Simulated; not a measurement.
Strain and the gap of ZnO2H2 (P-3m1)

A 5-atom cell of ZnO2H2 (P-3m1) from a materials database, relaxed with r2SCAN+rVV10 in a plane-wave code. It is trigonal, P-3m1 (No. 164); conventional cell a = 3.174 Å, c = 4.524 Å, 7.90 Å³ an atom. Zn is surrounded by 6 O at 2.10 Å; H is surrounded by 1 O at 0.96 Å; O is surrounded by 1 H at 0.96 Å and 3 Zn at 2.10 Å.

The axes x, y and z are those of this cell:
```yaml
crystal:
  lattice:
    - [3.17445, 0.00000, 0.00000]
    - [-1.58723, 2.74916, 0.00000]
    - [0.00000, 0.00000, 4.52439]
  atoms:
    - { symbol: Zn, position: [0.00000, 0.00000, 0.00000] }
    - { symbol: H, position: [0.66667, 0.33333, 0.55857] }
    - { symbol: H, position: [0.33333, 0.66667, 0.44143] }
    - { symbol: O, position: [0.66667, 0.33333, 0.77179] }
    - { symbol: O, position: [0.33333, 0.66667, 0.22821] }
```

Unstrained: The PBE gap is indirect, 2.610 eV (M to Γ), below the direct gap of 2.874 eV at Γ. The r2SCAN gap is indirect, 3.199 eV (M to Γ), below the direct gap of 3.466 eV at Γ. With HSE06 the valence top lies at M and the conduction bottom at Γ, 4.558 eV higher; the smallest vertical gap, at Γ, is 4.894 eV. Meshes: PBE 12×12×6, r2SCAN 12×12×6, HSE06 6×6×4. Strains are changes of length per length. After each strain the atoms were relaxed again with r2SCAN+rVV10 within the symmetry that the strain leaves, so tilts or polar shifts that break it weren't tested; points keep the names that they have in the unstrained zone. Calculated for a static, non-magnetic cell.

Changes of the least gap in eV (an overlap counts as a negative gap):
```tsv
strain	volume change (%)	space group	PBE	r2SCAN	HSE06
uniaxial +3.95 % along y	+4.0	C2/m	-0.223	-0.238	-0.265
uniaxial +5.93 % along x	+5.9	C2/m	-0.270	-0.292	-0.330
isotropic +1.84 % on every length	+5.6	P-3m1	-0.166	-0.183	-0.203
```

Uniaxial +3.95 % along y, other directions held. HSE06: the gap goes from 4.558 to 4.293 eV (-0.265 eV); the M points, equivalent before, split by 124 meV, and the valence top lies at those like (0, 1/2, 0). Stress change with PBE, compression positive: xx -3.06, yy -6.05, zz -1.42, yz +0.13 GPa.

Uniaxial +5.93 % along x, other directions held. HSE06: the gap goes from 4.558 to 4.228 eV (-0.330 eV). Stress change with PBE, compression positive: xx -8.36, yy -4.59, zz -1.95, yz -0.20 GPa.

Isotropic +1.84 % on every length. HSE06: the gap goes from 4.558 to 4.355 eV (-0.203 eV). Stress change with PBE, compression positive: xx -4.79, yy -4.79, zz -2.53 GPa. For HSE06, dE_g/d ln V = -3.7 eV over this step.

The meshes of the hybrids are coarse, so their gaps aren't converged to the digits shown.

Wall time of the runs with 5 atoms in the input: PBE single point (4 runs), 2.5 to 5.4 s each; r2SCAN single point (4 runs), 6 to 15 s each; HSE06 single point (4 runs), 44 to 65 s each. They ran on 4 threads of Arm Neoverse N1. Launch command: `dft run input.yaml --threads 4 --pin off --max-ram 4608MiB --backend cpu --events-out ev --progress --plain --runs-dir out`. This isn't a like-for-like benchmark. The hosts were shared, and the program was a development build.
